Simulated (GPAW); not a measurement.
# LuAs (Fm-3m) in GPAW: single point with PBE

Aim: the single point of LuAs with PBE.

Everything below comes from runs of GPAW 26.7.0. Logs are shortened: lines on timing, memory, paths and dates and some standing lists are left out, and cuts for length are marked. The log counts tension as positive stress, the text compression.

### Step 1. The structure

Symmetry: Fm-3m, No. 225, cubic system. Conventional cell: a = 5.676 Å, b = 5.676 Å, c = 5.676 Å, α = 90.00°, β = 90.00°, γ = 90.00°. Around Lu (site symmetry m-3m) lie 6 As at 2.84 Å. As (site symmetry m-3m) is surrounded by 6 Lu at 2.84 Å.

The cell is a database's computed one.

### Step 2. Single point, PBE

LuAs.xyz

```xyz
2
Lattice="0.0000000000 2.8381907470 2.8381907470 2.8381907470 0.0000000000 2.8381907470 2.8381907470 2.8381907470 0.0000000000" Properties=species:S:1:pos:R:3 pbc="T T T"
Lu     2.8381907470      2.8381907470      2.8381907470
As     0.0000000000      0.0000000000      0.0000000000
```

Potentials or basis: GPAW PAW data sets (gpaw-data 1.2.1), pw.

Run with:

```
$ OMP_NUM_THREADS=1 gpaw run LuAs.xyz -p 'mode=PW(800),xc=PBE,kpts={size:(8,8,8),gamma:True},occupations={name:fermi-dirac,width:0.05},nbands=29,convergence={density:1e-05,energy:1e-05},maxiter=150,txt=gpaw.txt' --properties efs -w gs.gpw
```

The program printed:

```text
__  _  _
 | _ |_)|_||  |
 |__||  | ||/\| - 26.7.0

Input parameters:
  mode=PW(ecut=800.0),
  convergence={'density': 1e-05, 'energy': 1e-05},
  kpts=MonkhorstPack(size=[8, 8, 8], gamma=True),
  maxiter=150,
  nbands=29,
  occupations=Occupations(name='fermi-dirac', width=0.05),
  xc=XC(name='PBE')

Diagonalizing LCAO Hamiltonian
Converting LCAO to pw mode

                Lu

       As

Atoms  # Å, Bohr magnetons
|   | symbol |        x |        y |        z |    initial magnetic moments |
|---|--------|----------|----------|----------|-----------------------------|
| 0 |     Lu | 2.838191 | 2.838191 | 2.838191 | ( 0.0000,  0.0000,  0.0000) |
| 1 |     As | 0.000000 | 0.000000 | 0.000000 | ( 0.0000,  0.0000,  0.0000) |

Unit cell  # Å
| periodic |        x |        y |        z |  lengths |    angles |
|----------|----------|----------|----------|----------|-----------|
|      yes | 0.000000 | 2.838191 | 2.838191 | 4.013808 | 60.000000 |
|      yes | 2.838191 | 0.000000 | 2.838191 | 4.013808 | 60.000000 |
|      yes | 2.838191 | 2.838191 | 0.000000 | 4.013808 | 60.000000 |

Number of symmetries: 48
Symmetry operations  # r_c * U_cc + t_c -> r_c
|    | kind |            matrix            |
|----|------|------------------------------|
|  0 |  σ   |  1, 0, 0,  1, 0,-1,  1,-1, 0 |
|  1 |  C2  |  1, 0, 0,  1,-1, 0,  1, 0,-1 |
|  2 |  E   |  1, 0, 0,  0, 1, 0,  0, 0, 1 |
|  3 |  σ   |  1, 0, 0,  0, 0, 1,  0, 1, 0 |
|  4 |  C4  |  1, 0,-1,  1, 0, 0,  1,-1, 0 |
|  5 |  S6  |  1, 0,-1,  1,-1, 0,  1, 0, 0 |
|  6 |  σ   |  1, 0,-1,  0, 1,-1,  0, 0,-1 |
|  7 |  C3  |  1, 0,-1,  0, 0,-1,  0, 1,-1 |
|  8 |  S6  |  1,-1, 0,  1, 0, 0,  1, 0,-1 |
|  9 |  C4  |  1,-1, 0,  1, 0,-1,  1, 0, 0 |
| 10 |  C3  |  1,-1, 0,  0,-1, 1,  0,-1, 0 |
| 11 |  σ   |  1,-1, 0,  0,-1, 0,  0,-1, 1 |
| 12 |  σ   |  0, 1, 0,  1, 0, 0,  0, 0, 1 |
| 13 |  C4  |  0, 1, 0,  0, 1,-1, -1, 1, 0 |
| 14 |  C3  |  0, 1, 0,  0, 0, 1,  1, 0, 0 |
| 15 |  S6  |  0, 1, 0, -1, 1, 0,  0, 1,-1 |
| 16 |  C2  |  0, 1,-1,  1, 0,-1,  0, 0,-1 |
| 17 |  σ   |  0, 1,-1,  0, 1, 0, -1, 1, 0 |
| 18 |  S4  |  0, 1,-1,  0, 0,-1,  1, 0,-1 |
| 19 |  C4  |  0, 1,-1, -1, 1, 0,  0, 1, 0 |
| 20 |  C3  |  0, 0, 1,  1, 0, 0,  0, 1, 0 |
| 21 |  σ   |  0, 0, 1,  0, 1, 0,  1, 0, 0 |
| 22 |  S6  |  0, 0, 1,  0,-1, 1, -1, 0, 1 |
| 23 |  C4  |  0, 0, 1, -1, 0, 1,  0,-1, 1 |
| 24 |  S4  |  0, 0,-1,  1, 0,-1,  0, 1,-1 |
| 25 |  C3  |  0, 0,-1,  0, 1,-1,  1, 0,-1 |
| 26 |  C2  |  0, 0,-1,  0,-1, 0, -1, 0, 0 |
| 27 |  S6  |  0, 0,-1, -1, 0, 0,  0,-1, 0 |
| 28 |  S4  |  0,-1, 1,  1,-1, 0,  0,-1, 0 |
| 29 |  C4  |  0,-1, 1,  0, 0, 1, -1, 0, 1 |
| 30 |  C2  |  0,-1, 1,  0,-1, 0,  1,-1, 0 |
| 31 |  σ   |  0,-1, 1, -1, 0, 1,  0, 0, 1 |
| 32 |  C3  |  0,-1, 0,  1,-1, 0,  0,-1, 1 |
| 33 |  S6  |  0,-1, 0,  0, 0,-1, -1, 0, 0 |
| 34 |  S4  |  0,-1, 0,  0,-1, 1,  1,-1, 0 |
| 35 |  C2  |  0,-1, 0, -1, 0, 0,  0, 0,-1 |
| 36 |  C2  | -1, 1, 0,  0, 1, 0,  0, 1,-1 |
| 37 |  S6  | -1, 1, 0,  0, 1,-1,  0, 1, 0 |
| 38 |  S4  | -1, 1, 0, -1, 0, 1, -1, 0, 0 |
| 39 |  C3  | -1, 1, 0, -1, 0, 0, -1, 0, 1 |
| 40 |  S6  | -1, 0, 1,  0, 0, 1,  0,-1, 1 |
| 41 |  C2  | -1, 0, 1,  0,-1, 1,  0, 0, 1 |
| 42 |  C3  | -1, 0, 1, -1, 1, 0, -1, 0, 0 |
| 43 |  S4  | -1, 0, 1, -1, 0, 0, -1, 1, 0 |
| 44 |  C2  | -1, 0, 0,  0, 0,-1,  0,-1, 0 |
| 45 |  i   | -1, 0, 0,  0,-1, 0,  0, 0,-1 |
| 46 |  σ   | -1, 0, 0, -1, 1, 0, -1, 0, 1 |
| 47 |  C2  | -1, 0, 0, -1, 0, 1, -1, 1, 0 |

BZ-sampling:
  Number of BZ points: 512
  Number of IBZ points: 29

  Monkhorst-Pack size: [8, 8, 8]
  Monkhorst-Pack shift: [0.0625, 0.0625, 0.0625]

K-points  # in reciprocal-cell coordinates
|     |                                coordinates |     weight |
|-----|--------------------------------------------|------------|
|   0 | (  0.00000000,   0.00000000,   0.00000000) | 0.00195312 |
|   1 | (  0.12500000,   0.12500000,   0.00000000) | 0.01171875 |
|   2 | (  0.12500000,   0.12500000,   0.12500000) | 0.01562500 |
|   3 | (  0.25000000,   0.12500000,   0.12500000) | 0.02343750 |
|   4 | (  0.25000000,   0.25000000,   0.00000000) | 0.01171875 |
|   5 | (  0.25000000,   0.25000000,   0.12500000) | 0.04687500 |
|   6 | (  0.25000000,   0.25000000,   0.25000000) | 0.01562500 |
|   7 | (  0.37500000,   0.25000000,  -0.37500000) | 0.04687500 |
|   8 | (  0.37500000,   0.25000000,   0.12500000) | 0.04687500 |
|   9 | (  0.37500000,   0.25000000,   0.25000000) | 0.04687500 |
| ... |                                            |            |
|  28 | (  0.50000000,   0.50000000,   0.50000000) | 0.00781250 |

Plane wave coefficients: 2397
Cutoff: 800.0 eV

Spin-components: 1 (collinear spins)
Bands:           29
Projectors:      13
Spin-degeneracy: 2
Datatype:        complex128

Density:
  Valence electrons: 30.0
  Components: 1
  Grid points: [27 27 27]
  Charge: 0.0  # |e|

Potential:
  Grid points: [27 27 27]

species:
  Lu:
    name:    Lutetium
    Z:       71.0
    valence: 25
    core:    46
    charge:  0.0  # [|e|]
    compensation charges:
      type: gauss
      rc: 0.35  # [Å]
      lmax: 2
    cutoffs:
      filter: 1.17  # [Å]
      core: 1.59  # [Å]
    projectors
    | kind |    occ | energy [eV] | rcut [Å] |
    |------|--------|-------------|----------|
    |   5s |  2.000 |     -61.058 |    1.164 |
    |   6s |  2.000 |      -4.659 |    1.164 |
    |   5p |  6.000 |     -31.661 |    1.164 |
    |   6p |  0.000 |      -1.345 |    1.164 |
    |   5d |  1.000 |      -1.749 |    1.164 |
    |   4f | 14.000 |      -9.614 |    1.164 |
    |    d |        |      25.463 |    1.164 |
    |    f |        |      17.597 |    1.164 |

    Using partial waves for Lu as LCAO basis

  As:
    name:    Arsenic
    Z:       33.0
    valence: 5
    core:    28
    charge:  0.0  # [|e|]
    compensation charges:
      type: gauss
      rc: 0.33  # [Å]
      lmax: 2
    cutoffs:
      filter: 1.87  # [Å]
      core: 2.96  # [Å]
    projectors
    | kind |    occ | energy [eV] | rcut [Å] |
    |------|--------|-------------|----------|
    |   4s |  2.000 |     -14.487 |    1.058 |
    |   4p |  3.000 |      -5.196 |    1.058 |
    |    s |        |      12.725 |    1.058 |
    |    p |        |      22.016 |    1.058 |
    |    d |        |       0.000 |    1.058 |

    Using partial waves for As as LCAO basis

Reference energy: -457790.208748  # eV

eigensolver:
  PPCG
  Converge bands: occupied
  niter=2

density mixing:
  MSR1-Mixer
  Pratt-step length: 0.05
  Maximum mixing coefficient: 0.75
  Old densities: 10
  SVD Regularization: 0.005
  Good broyden scale: 1.0
  Trust region scale: 1.0
  Backstep threshold: 4.0
  History deletion threshold: 6.0
  Fourier metric: weight=20.0, sigma=0.015

occupation numbers:
  Fermi-Dirac:
    width: 0.0500  # eV

poisson solver:
  ecut: 6400.0  # eV

xc functional:
[... 9 lines left out ...]
|iter     | |      energy | eigst |  dens |
|---------|-|-------------|-------|-------|
|iter:   1| |  -11.972934 | -0.96 |       |
|iter:   2| |  -11.869120 | -3.16 | -1.33 |
|iter:   3| |  -11.572580 | -1.95 | -1.37 |
|iter:   4| |  -11.578868 | -3.82 | -1.90 |
|iter:   5| |  -11.581321 | -3.71 | -2.25 |
|iter:   6| |  -11.581289 | -5.18 | -3.24 |
|iter:   7| |  -11.581283c| -6.69 | -3.65 |
|iter:   8| |  -11.581283c| -7.54c| -4.31 |
|iter:   9| |  -11.581283c| -8.01c| -4.87 |
|iter:  10| |  -11.581283c| -8.81c| -5.65c|

Converged in 10 steps
Energy contributions relative to reference atoms: (reference = -457790.208748)

Energy contributions:
  Kinetic:          15.764660
  Coulomb:         -14.486958
  Zero:             -0.152822
  External:          0.000000
  Xc:              -12.704967
  Entropy:          -0.002392
  Spinorbit:         0.000000
  ----------------------------
  Free energy:     -11.582479
  Extrapolated:    -11.581283

dipole moment: (-18.769650, -18.769650, -18.769650)  # |e|*Ang

Fermi level: 8.182
Eigenvalues  # (at kpt = [0.000, 0.000, 0.000])
| band index |      eig [eV] | occ [0-2] |
|------------|---------------|-----------|
|          0 |       -47.876 |     2.000 |
|        ... |               |           |
|          4 |        -3.317 |     2.000 |
|          5 |         3.436 |     2.000 |
|          6 |         3.436 |     2.000 |
|          7 |         3.436 |     2.000 |
|          8 |         3.470 |     2.000 |
|          9 |         3.517 |     2.000 |
[... 8 lines left out ...]
|         18 |        10.699 |     0.000 |
|         19 |        10.699 |     0.000 |
|        ... |               |           |
|         28 |        27.325 |     0.000 |

No gap
No difference between direct/indirect transitions

Forces  # eV/Ang
|        x |        y |        z |
|----------|----------|----------|
| -0.00000 | -0.00000 | -0.00000 |  # Lu   0
| -0.00000 |  0.00000 |  0.00000 |  # As   1

Stress tensor  # eV/Ang^3
|         x |         y |         z |
|-----------|-----------|-----------|
| -0.006322 |  0.000000 |  0.000000 |
|  0.000000 | -0.006322 |  0.000000 |
|  0.000000 |  0.000000 | -0.006322 |

# Writing to gs.gpw (mode='')
```

Wall time 80 s (1 thread of Arm Neoverse N1, shared host); peak memory 0.22 GiB.

Results:

```
Free energy            : -11.5825 eV
Pressure               : 1.0 GPa
Band gap on the k mesh : none (metal or under the smearing width)
```

Caveat: one-centre terms of the f shell are cut off.
